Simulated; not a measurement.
# CsCdF3: varying the input

Aim: change settings of a sound input for CsCdF3 at random, sound and unsound, see how each run ends, and step back from each failure until it runs.

Computed with an electronic-structure code (DFT PBE, scalar-relativistic, plane waves, PAW for the reference; the trials change it, as their inputs show, unless a step's input says otherwise).

12 further runs of the same task are left out: 4 that didn't finish, 8 set aside as unsound or not needed.

## Step 1: The starting structure

Symmetry: Pm-3m, No. 221, cubic system. Conventional cell: a = 4.487 Å, b = 4.487 Å, c = 4.487 Å, α = 90.00°, β = 90.00°, γ = 90.00°. Cs (site symmetry m-3m) has 12 F at 3.17 Å as nearest neighbours. Cd (site symmetry m-3m) has 6 F at 2.24 Å as nearest neighbours. F (site symmetry 4/mmm) is surrounded by 2 Cd at 2.24 Å and 4 Cs at 3.17 Å.

Coordinates:

```cif
data_structure
_symmetry_space_group_name_H-M 'P 1'
_symmetry_Int_Tables_number 1
_cell_length_a 4.4868
_cell_length_b 4.4868
_cell_length_c 4.4868
_cell_angle_alpha 90.000
_cell_angle_beta 90.000
_cell_angle_gamma 90.000
_cell_volume 90.33
loop_
_atom_site_label
_atom_site_type_symbol
_atom_site_fract_x
_atom_site_fract_y
_atom_site_fract_z
_atom_site_occupancy
Cs1 Cs 0.00000 0.00000 0.00000 1
Cd1 Cd 0.50000 0.50000 0.50000 1
F1 F 0.00000 0.50000 0.50000 1
F2 F 0.50000 0.00000 0.50000 1
F3 F 0.50000 0.50000 0.00000 1
```

The structure comes from the Materials Project (structure only); it is used as listed.

## Step 2: The reference input

input.yaml

```yaml
crystal:
  lattice:
    - [4.48681068, 0.0, 0.0]
    - [0.0, 4.48681068, 0.0]
    - [0.0, 0.0, 4.48681068]
  atoms:
    - { symbol: Cs, position: [0.0, 0.0, 0.0] }
    - { symbol: Cd, position: [0.5, 0.5, 0.5] }
    - { symbol: F, position: [0.0, 0.5, 0.5] }
    - { symbol: F, position: [0.5, 0.0, 0.5] }
    - { symbol: F, position: [0.5, 0.5, 0.0] }
basis:
  ecutwfc: 420
kpoints:
  mp_grid: { grid: [4, 4, 4] }
hamiltonian:
  xc: pbe
scf:
  occupations: { method: gaussian, width: 0.1 }
output:
  forces: true
  stress: true
  eigenvalues: true
```

Its results, from an earlier run: -3270.8379 eV/atom at zero smearing, pressure 2.64 GPa, largest force 0.000 eV/Å, gap on the mesh 3.37 eV, in 6 SCF cycles and 4.7 s.

The inputs are trials, many of them unsound on purpose. Their numbers show the effect of the settings and aren't properties of the material. Energies are extrapolated to zero smearing. Many trials also carry a cap on SCF cycles, which stays when other changes are undone.

## Step 3: Trial 1

Changes to input.yaml since step 2:

```diff
@@ -12,3 +12,4 @@
 basis:
-  ecutwfc: 420
+  ecutwfc: 280
+  ecutrho_ratio: 4
 kpoints:
@@ -16,3 +17,3 @@
 hamiltonian:
-  xc: pbe
+  xc: revpbe
 scf:
```

Command:

```
$ dft run input.yaml --threads 1 --pin off --max-ram 1331MiB --backend cpu --events-out ev --progress --plain --runs-dir out
```

Log (excerpt; [...] marks lines left out):

```text
Warning: basis.ecutwfc = 280 eV is below the records' recommended 420 eV, and the density's cutoff is lower with it unless basis.ecutrho_ratio is high enough to keep the records' density cutoff: compare with a run at a higher cutoff
Warning: basis.ecutrho_ratio = 4 (ecutrho = 1120 eV) is below the records' recommended 1680 eV
Warning: RAYON_NUM_THREADS=1 ignored (pool sized by the plan → 1); use --threads N
[...]
Pseudopotentials: kind: paw
Pseudopotential: Cs, paw, valence charge 9, recommended cutoff 420 eV (normal), Cs.paw
Pseudopotential: Cd, paw, valence charge 20, recommended cutoff 420 eV (normal), Cd.paw
Pseudopotential: F, paw, valence charge 7, recommended cutoff 420 eV (normal), F.paw
Functional definition: revPBE
[...]
Crystal: 5 atoms, lattice volume = 90.326 Å³
Basis set: ecut = 280 eV, 949 PW (Γ), exchange–correlation on 50×50×50 points (8 copies of the dense FFT grid, shifted against one another)
Bands: 30, of which v1, the nominal top of the filled ones, is band 25 counted from 1 (24 counted from 0)
Symmetry: 48 space group operations
Space group: Pm-3m (ITA 221), of the structure as read, at distance tolerance 4.5e-5 Å
k-points: 10 of 64
[...]
SCF iter   1: F=—  HF=-16367.391723 eV  |F-HF|=—  |Δ(HF+E_count)|=         —  Δρ=3.47e-2  dr2=2.35e-1  ethr=1.77e-3  ⟨swp⟩=5.6  Hψ=1169  notcnv=0
[...]
SCF iter   8: F=-16367.370058 eV  HF=-16367.370058 eV  |F-HF|=1.74e-9  |Δ(HF+E_count)|=   1.97e-7  Δρ=3.56e-6  dr2=6.60e-9  ethr=2.00e-10  ⟨swp⟩=5.4  Hψ=1175  notcnv=0
[...]
SCF converged after 8 iterations
Free energy (F): -16367.370058 eV
[...]
E sigma→0 (E₀):  -16367.370058 eV
Fermi energy:    6.677884 eV
[...]
--- Forces (eV/Å), atoms counted from 1 ---
  atom   1  Cs    -0.00000000     0.00000000    -0.00000000
  atom   2  Cd     0.00000000    -0.00000000     0.00000000
  atom   3  F      0.00000000    -0.00000000     0.00000000
  atom   4  F      0.00000000    -0.00000000     0.00000000
  atom   5  F      0.00000000    -0.00000000     0.00000000
[...]
--- Stress (GPa, compression-positive) ---
        4.894359       0.000000      -0.000000
       -0.000000       4.894359       0.000000
        0.000000       0.000000       4.894359
  P = ⅓ Tr σ = 4.8944 GPa (48.944 kbar)
--- Band table (eV; the first three rows and the last of 10) ---
[...]
```

Wall time 4.5 s (1 thread of an x86-64 CPU, shared host); peak memory 0.32 GiB.

The run converges in 8 SCF iterations on 10 irreducible k-points: pressure 4.89 GPa, gap between the k-points 3.59 eV. It warns that the cutoff lies under the recommended one.

## Step 4: Trial 2

Changes to input.yaml since step 2:

```diff
@@ -12,3 +12,3 @@
 basis:
-  ecutwfc: 420
+  ecutwfc: 160
 kpoints:
@@ -16,5 +16,9 @@
 hamiltonian:
-  xc: pbe
+  xc: lda
 scf:
   occupations: { method: gaussian, width: 0.1 }
+  lower_state_search: "off"
+  mixing: { algorithm: anderson, beta: 0.059 }
+  initial_density: { chi_scale: 0, normalization: atom }
+  max_iter: 70
 output:
```

Command:

```
$ dft run input.yaml --threads 1 --pin off --max-ram 1331MiB --backend cpu --events-out ev --progress --plain --runs-dir out
```

Log (excerpt; [...] marks lines left out):

```text
Warning: basis.ecutwfc = 160 eV is below the records' recommended 420 eV, and the density's cutoff is lower with it unless basis.ecutrho_ratio is high enough to keep the records' density cutoff: compare with a run at a higher cutoff
Warning: RAYON_NUM_THREADS=1 ignored (pool sized by the plan → 1); use --threads N
[...]
Pseudopotentials: kind: paw
Pseudopotential: Cs, paw, valence charge 9, recommended cutoff 420 eV (normal), Cs.paw
Pseudopotential: Cd, paw, valence charge 20, recommended cutoff 420 eV (normal), Cd.paw
Pseudopotential: F, paw, valence charge 7, recommended cutoff 420 eV (normal), F.paw
Functional definition: SPW92
[...]
Crystal: 5 atoms, lattice volume = 90.326 Å³
Basis set: ecut = 160 eV, 437 PW (Γ)
Bands: 30, of which v1, the nominal top of the filled ones, is band 25 counted from 1 (24 counted from 0)
Symmetry: 48 space group operations
Space group: Pm-3m (ITA 221), of the structure as read, at distance tolerance 4.5e-5 Å
k-points: 10 of 64
[...]
SCF iter  15: F=-15869.249639 eV  HF=-15869.249639 eV  |F-HF|=1.36e-8  |Δ(HF+E_count)|=   4.31e-7  Δρ=6.70e-6  dr2=2.96e-8  ethr=2.00e-10  ⟨swp⟩=7.5  Hψ=1072  notcnv=0
[...]
SCF converged after 15 iterations
Stability not checked: this state was not tested for a lower state beside it, because the mixer in use, unlike msr1, does not test its closes by its own steps (another_mixer; see scf.mixing.algorithm and scf.lower_state_search)
Free energy (F): -15869.249639 eV
[...]
E sigma→0 (E₀):  -15869.248434 eV
Entropy (-TS):   -0.002410 eV (-0.482 meV/atom)
Fermi energy:    7.091272 eV
[...]
--- Forces (eV/Å), atoms counted from 1 ---
  atom   1  Cs    -0.00000000     0.00000000     0.00000000
  atom   2  Cd     0.00000000     0.00000000    -0.00000000
  atom   3  F      0.00000000    -0.00000000     0.00000000
  atom   4  F      0.00000000    -0.00000000     0.00000000
  atom   5  F      0.00000000     0.00000000    -0.00000000
[...]
--- Stress (GPa, compression-positive) ---
       11.644463       0.000000       0.000000
        0.000000      11.644463       0.000000
        0.000000       0.000000      11.644463
  P = ⅓ Tr σ = 11.6445 GPa (116.445 kbar)
--- Band table (eV; the first three rows and the last of 10) ---
[...]
```

It took 4.3 s on 1 thread of an x86-64 CPU, shared host; peak memory 0.28 GiB.

The run converges in 15 SCF iterations on 10 irreducible k-points: pressure 11.64 GPa, no gap on the mesh. It warns that the cutoff lies under the recommended one.

## Step 5: Trial 3

Changes to input.yaml since step 2:

```diff
@@ -14,7 +14,12 @@
 kpoints:
-  mp_grid: { grid: [4, 4, 4] }
+  mp_grid: { grid: [2, 2, 2] }
 hamiltonian:
-  xc: pbe
+  xc: optb88
+  dispersion: d3bj
 scf:
-  occupations: { method: gaussian, width: 0.1 }
+  occupations: { method: tetrahedron_uncorrected }
+  mixing: { algorithm: msr1, ndim: 4, globalisation: backtrack }
+  initial_density: { chi_scale: 0, normalization: atom }
+  convergence: { dr2_threshold: "1e-4 eV" }
+  max_iter: 59
 output:
@@ -23 +28,3 @@
   eigenvalues: true
+  optics: { e_range: [0, 10], sigma: 0.2 }
+accuracy: high
```

Command:

```
$ dft run input.yaml --threads 1 --pin off --max-ram 1331MiB --backend cpu --events-out ev --progress --plain --runs-dir out
```

Log:

```text
Error: YAML parse error: error: line 17 column 7: hamiltonian.xc: unknown variant `optb88`, expected one of `lda`, `lda-pw`, `pw92`, `pbe`, `pbesol`, `rpbe`, `revpbe`, `blyp`, `pbe0`, `revpbe0`, `b3lyp`, `b3lyp5`, `hse06`, `wpbeh`, `hiss`, `lc_wpbe`, `cam_b3lyp`, `hf`, `r2scan`, `r2scanh`, `r2scan0`, `r2scan50`
  --> <input>:17:7
   |
15 |   mp_grid: { grid: [2, 2, 2] }
16 | hamiltonian:
17 |   xc: optb88
   |       ^ hamiltonian.xc: unknown variant `optb88`, expected one of `lda`, `lda-pw`, `pw92`, `pbe`, `pbesol`, `rpbe`, `revpbe`, `blyp`, `pbe0`, `revpbe0`, `b3lyp`, `b3lyp5`, `hse06`, `wpbeh`, `hiss`, `lc_wpbe`, `cam_b3lyp`, `hf`, `r2scan`, `r2scanh`, `r2scan0`, `r2scan50`
18 |   dispersion: d3bj
19 | scf:
   |
```

Run time: 0.12 s. Hardware: 1 thread, shared host; peak memory 0.05 GiB.

The program refuses the input.

## Step 6: Trial 3, with the functional set back

Changes to input.yaml since step 5:

```diff
@@ -16,3 +16,3 @@
 hamiltonian:
-  xc: optb88
+  xc: pbe
   dispersion: d3bj
```

Command:

```
$ dft run input.yaml --threads 1 --pin off --max-ram 1331MiB --backend cpu --events-out ev --progress --plain --runs-dir out
```

Log:

```text
Error: inconsistent input (scf.mixing.globalisation, scf.mixing.algorithm): a globalisation arm cannot compose with algorithm: msr1 — msr1 already controls and certifies its own steps through its trust region, and a second step-length controller rescaling those steps invalidates its predictive record; use one or the other (dropping the algorithm lets auto select broyden under the globalisation)
```

It took 0.06 s on 1 thread, shared host; peak memory 0.05 GiB.

The program refuses the input.

## Step 7: Trial 3, with the mixing set back

Changes to input.yaml since step 6:

```diff
@@ -20,4 +20,2 @@
   occupations: { method: tetrahedron_uncorrected }
-  mixing: { algorithm: msr1, ndim: 4, globalisation: backtrack }
-  initial_density: { chi_scale: 0, normalization: atom }
   convergence: { dr2_threshold: "1e-4 eV" }
```

Command:

```
$ dft run input.yaml --threads 1 --pin off --max-ram 1331MiB --backend cpu --events-out ev --progress --plain --runs-dir out
```

Log:

```text
Warning: scf.convergence.dr2_threshold = 1e-4 eV is looser than this run's default, which is 1e-7 eV or tighter. The error in the forces grows as the threshold's square root, so leave the key out unless less accurate forces are enough
Warning: scf.convergence.dr2_threshold = 1e-4 eV is looser than 1e-11 eV, the default for `output.optics` on PAW and all-electron files: empty levels that such a close leaves unsettled move lines of the spectra; leave scf.convergence.dr2_threshold unset, or set it to the tightest value that every SCF of the run reaches
Warning: output.stress: scf.convergence.dr2_threshold = 1e-4 eV is looser than the 5e-10 eV advised for a printed stress (1e-10 eV for each atom of the cell: 5). What an SCF threshold leaves in a stress goes as its square root, and in the free energy as the threshold itself, and one threshold admits the most on a small cell: of the crystals measured, under no hybrid functional and no lock of the moments, on runs that ended without the residual-converged pass, on stresses that held no estimate of that error, the worst erred by over 100 MPa in a component at 1e-7 eV an atom and by under 5 at 1e-10. Set scf.convergence.dr2_threshold to 5e-10 eV or tighter. The threshold is an SCF's pass mark: one that does not reach it within its budget of iterations ends unconverged, or closes short of it on a stop that the run arms, and scf.convergence.dr2_threshold's page says what that costs each kind of run
Warning: RAYON_NUM_THREADS=1 ignored (pool sized by the plan → 1); use --threads N
band count auto-derived: 35 (N_el = 50.0; filled up to band 25; 30 by the electrons, moments and atoms)
Engine: dft, x86_64-unknown-linux-gnu
Pseudopotentials: kind: paw
Pseudopotential: Cs, paw, valence charge 9, recommended cutoff 420 eV (normal), Cs.paw
Pseudopotential: Cd, paw, valence charge 20, recommended cutoff 420 eV (normal), Cd.paw
Pseudopotential: F, paw, valence charge 7, recommended cutoff 420 eV (normal), F.paw
Functional definition: PBE
  parameter kappa = 0.804
  parameter beta = 0.06672455060314922
  exchange = pbe_x(kappa = kappa, mu = beta*pi^2/3)
  correlation = pbe_c(beta = beta)
Crystal: 5 atoms, lattice volume = 90.326 Å³
Basis set: ecut = 420 eV, 1791 PW (Γ), exchange–correlation on 72×72×72 points (8 copies of the dense FFT grid, shifted against one another)
Bands: 35, of which v1, the nominal top of the filled ones, is band 25 counted from 1 (24 counted from 0)
Symmetry: 48 space group operations
Space group: Pm-3m (ITA 221), of the structure as read, at distance tolerance 4.5e-5 Å
k-points: 4 of 8
Non-local potential: Cs, projectors of the file, l = 0: 3, l = 1: 2, l = 2: 2, l = 3: 2
Non-local potential: Cd, projectors of the file, l = 0: 3, l = 1: 2, l = 2: 2, l = 3: 1
Non-local potential: F, projectors of the file, l = 0: 2, l = 1: 2, l = 2: 1
PAW form: soft (Blöchl's): semilocal exchange-correlation on the pseudo side does not see the compensation charge
PAW one-centre angular grid: Cs, 194 points (default); XC on 64 Gauss nodes
PAW one-centre angular grid: Cd, 590 points (default); XC on 64 Gauss nodes
PAW one-centre angular grid: F, 110 points (default); XC on 64 Gauss nodes
Initial density: superposition of atomic densities (neutral atoms: chi_scale 0, normalization atom), corrected by the library's trained network
Initial wavefunctions: pseudopotential atomic-orbital guess
Functional: x = pbe(κ = 0.804, μ = 0.2195149727645171), c = pbe(β = 0.06672455060314922)
SCF iter   1: F=—  HF=-16354.950083 eV  |F-HF|=—  |Δ(HF+E_count)|=         —  Δρ=7.65e-4  dr2=4.29e-4  ethr=1.77e-3  ⟨swp⟩=6.2  Hψ=606  notcnv=0
preconditioner: auto → Resta (q_TF=auto, 2.472 Å⁻¹)  ε∞=3.3  [insulator: Δε(μ)=3.371 eV  Ē_g=16.810 eV  n_scr=26 (ndim 8)  ℏωp=25.3 eV  f_vac=0.055  ε∞_Penn≈3.3]
SCF iter   2: F=—  HF=-16354.951842 eV  |F-HF|=—  |Δ(HF+E_count)|=   1.76e-3  Δρ=4.89e-4  dr2=1.78e-4  ethr=8.59e-7  ⟨swp⟩=3.0  Hψ=385  notcnv=0  defer=13
iter 3 did not close the SCF: its close was put off for the readings that it lacked (scf_convergence_deferred on its scf_iter line)
SCF iter   3: F=-16354.951905 eV  HF=-16354.951877 eV  |F-HF|=2.79e-5  |Δ(HF+E_count)|=   3.50e-5  Δρ=1.69e-4  dr2=3.33e-5  ethr=3.56e-7  ⟨swp⟩=2.2  Hψ=188  notcnv=0  defer=13
iter 4 did not close the SCF: its close was put off for the readings that it lacked (scf_convergence_deferred on its scf_iter line)
SCF iter   4: F=-16354.951915 eV  HF=-16354.951917 eV  |F-HF|=1.51e-6  |Δ(HF+E_count)|=   3.94e-5  Δρ=8.36e-5  dr2=6.35e-6  ethr=6.67e-8  ⟨swp⟩=2.8  Hψ=242  notcnv=0  defer=13
iter 5 did not close the SCF: its close was put off for the readings that it lacked (scf_convergence_deferred on its scf_iter line)
SCF iter   5: F=-16354.951917 eV  HF=-16354.951917 eV  |F-HF|=1.07e-7  |Δ(HF+E_count)|=   7.69e-7  Δρ=2.51e-5  dr2=4.96e-7  ethr=1.27e-8  ⟨swp⟩=3.0  Hψ=237  notcnv=0  defer=13
SCF iter   6: F=-16354.951917 eV  HF=-16354.951917 eV  |F-HF|=3.32e-8  |Δ(HF+E_count)|=   2.75e-8  Δρ=8.91e-6  dr2=4.62e-8  ethr=9.92e-10  ⟨swp⟩=3.2  Hψ=522  notcnv=0
SCF 1 converged in 6 iterations: F = -16354.951917 eV  dr2 = 4.62e-8
Optics k sum: 0 of 4 k-points
[...]
SCF converged after 6 iterations
Free energy (F): -16354.951917 eV
Harris-Foulkes:  -16354.951917 eV  (|F-HF|=3.32e-8)
Internal energy: -16354.951917 eV  (E = F + TS)
E sigma→0 (E₀):  -16354.951917 eV
Fermi energy:    4.831220 eV
--- Per-component energies (eV) ---
  E_band       = -586.862256
  E_kinetic    = 1268.628106
  E_local      = -6245.840968  (includes V_loc(G=0)·N_el)
  E_nonlocal   = 287.364764
  E_hartree    = 2761.275269
  E_xc         = -591.172827
  E_vxc        = -655.768765  (∫ρ·V_xc dr)
  E_paw        = -9754.497812  (= ΣΔE_a)
  E_vpaw       = -763.818405  (= ΣTr[D̂ρ^β])
  E_aug_tail   = 0.006193  (compensation charges beyond the density's cutoff)
  E_ewald      = -4079.949810
  E_disp       = -0.764833  (pairwise vdW)
  E_smearing   = -0.000000  (= −TS)
  E_closure    = 0.000000  (closes the sum)
  Σ components = -16354.951917   (vs F -16354.951917, Δ=0.00e0)
--- Forces (eV/Å), atoms counted from 1 ---
  atom   1  Cs     0.00000000    -0.00000000     0.00000000
  atom   2  Cd     0.00000000     0.00000000     0.00000000
  atom   3  F     -0.00000000     0.00000000     0.00000000
  atom   4  F      0.00000000     0.00000000     0.00000000
  atom   5  F      0.00000000     0.00000000    -0.00000000
  max |Σ_I F_I| component: 1.16e-23 eV/Å
--- Stress (GPa, compression-positive) ---
        1.435893      -0.000000       0.000000
        0.000000       1.435893      -0.000000
        0.000000      -0.000000       1.435893
  P = ⅓ Tr σ = 1.4359 GPa (14.359 kbar)
--- Band table (eV) ---
  k-point 0: bands = ["-94.1523", "-55.2618", "-55.2618", "-55.2618", "-15.7086", "-15.3767", "-15.3767", "-13.1695", "-0.2848", "-0.2848", "-0.2848", "-0.1906", "-0.1906", "-0.1906", "0.1798", "0.1798", "2.1582", "2.1582", "2.1582", "3.3911", "3.3911", "3.3911", "3.7291", "3.7291", "3.7291", "8.2059", "12.4017", "12.4017", "14.7231", "15.1529", "15.1529", "15.1529", "17.2452", "17.2452", "17.2452"]
  k-point 1: bands = ["-94.1523", "-55.2620", "-55.2618", "-55.2618", "-15.5598", "-15.4242", "-15.3743", "-13.2116", "-1.1475", "-0.5717", "-0.5717", "-0.2287", "-0.1875", "0.1809", "0.2427", "0.2427", "2.0043", "2.0043", "2.9805", "3.2465", "3.2713", "3.3755", "3.3755", "3.6974", "3.6974", "10.6074", "12.4201", "13.2274", "14.6011", "14.6011", "15.3963", "16.8443", "17.2246", "19.5610", "19.5707"]
  k-point 2: bands = ["-94.1523", "-55.2620", "-55.2620", "-55.2618", "-15.4630", "-15.3987", "-15.3987", "-13.2241", "-1.3103", "-0.8135", "-0.5146", "-0.4641", "-0.4641", "-0.3498", "-0.3498", "0.1200", "1.9612", "2.1991", "3.1567", "3.4527", "3.4527", "3.5838", "3.5838", "3.7707", "4.8292", "11.3421", "13.8839", "14.5539", "14.5539", "15.2658", "15.2658", "15.6393", "16.2623", "17.2373", "17.8289"]
  k-point 3: bands = ["-94.1523", "-55.2620", "-55.2620", "-55.2620", "-15.3933", "-15.3933", "-15.3933", "-13.1919", "-1.3080", "-1.3080", "-1.1421", "-1.1421", "-1.1421", "0.1465", "0.1465", "0.1465", "0.2589", "3.7812", "3.7812", "3.7812", "3.8081", "3.8081", "3.8081", "4.8312", "4.8312", "12.0732", "12.0732", "12.0732", "13.1918", "17.0014", "17.0014", "17.7672", "18.0443", "18.0443", "18.0443"]
```

Wall time 31 s (1 thread of an x86-64 CPU, shared host); peak memory 0.59 GiB.

The run converges in 6 SCF iterations on 4 irreducible k-points: pressure 1.44 GPa, gap between the k-points 3.37 eV. It warns that the SCF threshold is loose for the forces; that the typed SCF threshold is loose for the stress.

(Part 1 of 2 ends here.)
